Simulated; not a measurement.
The system is CrAgO2.

```
CELL_PARAMETERS angstrom
1.49250 0.86170 6.17000
-1.49250 0.86170 6.17000
0.00000 -1.72339 6.17000
ATOMIC_POSITIONS crystal
Ag 0.00000 0.00000 0.00000
Cr 0.50000 0.50000 0.50000
O 0.88810 0.88810 0.88810
O 0.11190 0.11190 0.11190
```

Base run:

* Program: an electronic-structure code
* Functional: LDA
* Potentials or basis: all-electron LAPW, scalar-relativistic
* Cutoff: 373 eV (chosen from the basis error)
* Basis error allowed: 0.002 eV/atom
* k mesh: 10 × 10 × 10
* Occupations: fermi-dirac, width 0.05 eV
* Spin: collinear spin, ferromagnetic start
* Starting moments: [0.0, 3.0, 0.0, 0.0] μB

Its results: band gap on the k mesh 0.34 eV, indirect (least direct gap 0.67 eV); pressure -9.6 GPa; net moment 3.00 μB per cell; site moments Ag +0.03; Cr +2.64; O +0.01 μB; largest force 0.764 eV/Å.

Problem. The run is repeated on the same cell with these changes: functional from LDA to PBEsol. What comes out?

Solution. Band gap on the k mesh 0.51 eV, indirect (least direct gap 0.83 eV); pressure -3.4 GPa; net moment 3.00 μB per cell; site moments Ag +0.03; Cr +2.66; O +0.00 μB; largest force 0.669 eV/Å.

PBEsol binds less tightly than LDA, so the same cell stands under more pressure.

Caveats: a cell with one magnetic atom can't hold antiferromagnetic order, which such compounds often take.

Wall times with 4 atoms in the input: PBEsol band structure, 62 s; LDA band structure, 69 s. They ran on 4 threads of Intel Xeon at 2.7 GHz. Launch command: `dft run input.yaml --threads 4 --pin off --max-ram 12288MiB --backend cpu --events-out ev --progress --plain --runs-dir out`. Each time covers all that its run computed. The hosts were shared, so the times are rough. The program was a development build.
